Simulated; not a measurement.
## Lattice vibrations of Ta₂Si at Γ

Method: DFT PBE, scalar-relativistic, plane waves, PAW. Cutoff 420 eV, 10×10×10 k-points (Γ-centred), Fermi-Dirac smearing of 0.15 eV. No spin polarisation. Phonons by linear response, acoustic sum rule imposed.

Equilibrium structure at this level:
```yaml
crystal:
  lattice:
    - [-3.09668, 3.09668, 2.54251]
    - [3.09668, -3.09668, 2.54251]
    - [3.09668, 3.09668, -2.54251]
  atoms:
    - { symbol: Ta, position: [0.66282, 0.83718, 0.50000] }
    - { symbol: Ta, position: [0.83718, 0.33718, 0.17437] }
    - { symbol: Ta, position: [0.33718, 0.16282, 0.50000] }
    - { symbol: Ta, position: [0.16282, 0.66282, 0.82563] }
    - { symbol: Si, position: [0.25000, 0.25000, 0.00000] }
    - { symbol: Si, position: [0.75000, 0.75000, 0.00000] }
```

In a metal, frequencies and elastic constants depend on the k mesh and the smearing, soft modes and shear constants most. Spin–orbit coupling is left out, which can shift energies with elements as heavy as these.

Optical modes at Γ; i marks an imaginary frequency:
```
frequency (THz) degeneracy
           3.22           1
           3.36           2
           3.51           2
           4.57           1
           4.83           1
           4.83           1
           4.87           1
           9.01           1
          11.75           2
          12.23           2
          12.57           1
```

All 15 optical modes at Γ are real: no displacement of atoms at fixed cell lowers the energy to second order. Strains and modes at other wave vectors aren't tested by this run.

Whether Ta2Si exists in this form wasn't checked.

Cost: 1 run of about 23 core-minutes, on AMD EPYC (Zen 3) (shared hosts).